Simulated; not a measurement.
All numbers below come from DFT PBE, scalar-relativistic, plane waves, PAW. Settings: cutoff 420 eV, Γ-centred meshes spaced at most about 0.3 Å⁻¹ (2π included), Gaussian smearing. No spin polarisation in the final relaxations.

These are static total energies at zero pressure.

Compare these two cells of WN₂, each relaxed at this level.

A.

Space group P-6m2 (No. 187). a = 2.925 Å, b = 2.925 Å, c = 3.913 Å, α = 90.00°, β = 90.00°, γ = 120.00°
```csv
atom,site,symmetry,x,y,z
W,1f,-6m2,0.6667,0.3333,0.5000
N,2g,3m.,0.0000,0.0000,0.8182
```

B.

Space group R-3m:H (No. 166). a = 3.018 Å, b = 3.018 Å, c = 17.095 Å, α = 90.00°, β = 90.00°, γ = 120.00°
| atom | site | symmetry | x | y | z |
| --- | --- | --- | --- | --- | --- |
| W | 3a | -3m | 0.0000 | 0.0000 | 0.0000 |
| N | 6c | 3m | 0.3333 | 0.6667 | 0.9392 |

Question: Which is lower in energy, and by how much?

Answer: A is lower, by 0.39 eV/atom. A has space group P-6m2 (No. 187), 9.7 Å³/atom and a gap of 1.11 eV on its mesh; B has the cadmium chloride type, space group R-3m (No. 166), 15.0 Å³/atom and a gap of 0.32 eV. Counting N atoms around W (those within 1.25 times the shortest such distance or 1.15 times the sum of covalent radii, 1.27 where that leaves under three), A and B both have W 6. A holds N–N pairs (shortest 1.42 Å); in B the shortest N–N distance is 2.71 Å. Origin: A is a Materials Project cell, relaxed; B is a cell as deposited in COD, relaxed.

No dispersion correction is applied, so the spacing and binding between layers, chains or molecules are poorly described (R-3m), and this can change margins and order among such cells. Spin–orbit coupling, which can matter for W, is left out. Kohn–Sham gaps at this level usually fall short of measured ones.

Run times: of two of the runs behind this (PBE cell relaxation; inputs of 3 atoms), the shorter took 79 s of wall time and the longer 3.5 min, on one thread of Intel Xeon at 2.5 GHz (Skylake/Cascade Lake). Launch command: `dft run input.yaml --threads 1 --pin off --max-ram 2560MiB --backend cpu --events-out ev --progress --plain --runs-dir out`. The hosts were shared with other jobs. The program was a development build.
